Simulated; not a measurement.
# TiRu: the cost of one run

Computed with an electronic-structure code (DFT, scalar-relativistic, functionals as named in each step, unless a step's input says otherwise).

## (1) The structure to begin with

Symmetry: Pm-3m, No. 221, cubic system. Conventional cell: a = 3.067 Å, b = 3.067 Å, c = 3.067 Å, α = 90.00°, β = 90.00°, γ = 90.00°. Ti (site symmetry m-3m) is surrounded by 8 Ru at 2.66 Å. Ru (site symmetry m-3m) has 8 Ti at 2.66 Å in its first shell of neighbours.

As a file:

```cif
data_structure
_symmetry_space_group_name_H-M 'Pm-3m'
_symmetry_Int_Tables_number 221
_cell_length_a 3.0670
_cell_length_b 3.0670
_cell_length_c 3.0670
_cell_angle_alpha 90.000
_cell_angle_beta 90.000
_cell_angle_gamma 90.000
_cell_volume 28.85
loop_
_atom_site_label
_atom_site_type_symbol
_atom_site_symmetry_multiplicity
_atom_site_Wyckoff_symbol
_atom_site_fract_x
_atom_site_fract_y
_atom_site_fract_z
_atom_site_occupancy
Ti1 Ti 1 b 0.50000 0.50000 0.50000 1
Ru1 Ru 1 a 0.00000 0.00000 0.00000 1
```

The file gives the conventional cell by its symmetry; the runs use the cell typed in the input.

Atoms are numbered in the order of the input: Ti1, Ru2.

## (2) LDA, LAPW

input.yaml

```yaml
crystal:
  lattice:
    - [3.067, 0.0, 0.0]
    - [0.0, 3.067, 0.0]
    - [0.0, 0.0, 3.067]
  atoms:
    - { symbol: Ti, position: [0.5, 0.5, 0.5] }
    - { symbol: Ru, position: [0.0, 0.0, 0.0] }
kpoints:
  mp_grid: { grid: [12, 12, 12] }
  band_path:
    path:
      - [0.0, 0.0, 0.0]
      - [0.0, 0.5, 0.0]
      - [0.5, 0.5, 0.0]
      - [0.0, 0.0, 0.0]
      - [0.5, 0.5, 0.5]
      - [0.0, 0.5, 0.0]
      - [0.5, 0.5, 0.5]
      - [0.5, 0.5, 0.0]
    npoints: 5
scf:
  occupations: { method: fermi_dirac, width: 0.05 }
hamiltonian:
  xc: lda
  pseudopotentials: { kind: all_electron, lapw: { basis_error: 0.0005 } }
output:
  forces: true
  stress: true
  eigenvalues: true
```

Started as:

```console
$ dft run input.yaml --threads 1 --pin off --max-ram 2048MiB --backend cpu --events-out ev --progress --plain --runs-dir out
```

**Question.** How long does this run take on 1 thread of Arm Neoverse V1, shared host, and how much memory does it need?

About 32 s, with a peak of 0.46 GiB.
